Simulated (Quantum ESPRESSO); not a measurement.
SnPt under changes of volume

One of the cells (19.814 Å³/atom); the others are scaled copies at fixed shape and fractional positions:

```
Pt Sn
1.0
     4.10140    0.00000    0.00000
    -2.05070    3.55192    0.00000
     0.00000    0.00000    5.44050
Pt Sn
2 2
Direct
  0.00000 0.00000 0.50000
  0.00000 0.00000 0.00000
  0.66667 0.33333 0.75000
  0.33333 0.66667 0.25000
```

| Quantity | Value |
| --- | --- |
| Program | Quantum ESPRESSO 7.5 |
| Functional | LDA |
| Potentials or basis | JTH 2.0 LDA |
| Cutoff | 490 eV |
| Density cutoff | 2939 eV |
| k mesh | 8 × 8 × 5 |
| Occupations | fermi-dirac, width 0.05 eV |
| Spin | no spin polarisation |

```csv
volume (Å³/atom),energy over the lowest point (meV/atom),pressure (GPa)
18.625,24.54,8.2
19.022,7.47,4.2
19.418,0.00,0.6
19.814,?,?
20.210,9.28,-5.4
20.607,24.21,-7.9
21.003,44.82,-10.0
```

**Question.** What does the run at 19.814 Å³/atom give?

**Answer.** Energy over the lowest point 0.96 meV/atom; pressure -2.6 GPa.

Worked out: A Birch-Murnaghan fit of order 3 (a polynomial in V^(-2/3)) to the other rows has its minimum at 19.57 Å³/atom with B0 = V·E''(V) = 160 GPa and B' = 5.3 at fixed shape and positions, which overstates the stiffness. It gives 0.94 meV/atom at 19.814 Å³/atom, against the run's 0.96, and -dE/dV = -1.9 GPa, against -2.6.

Energies are extrapolated to zero smearing.

Caveats: the cutoff is low for these files, which shifts pressure and relaxed volume.

Run times: 7 timed runs behind this (LDA single point; inputs of 4 atoms) took 53 to 60 s of wall time each (median 56 s), on one thread of Arm Neoverse V1. Launch command: `OMP_NUM_THREADS=1 pw.x -in pw.in > pw.out`. The hosts were shared with other jobs, which can slow a run.
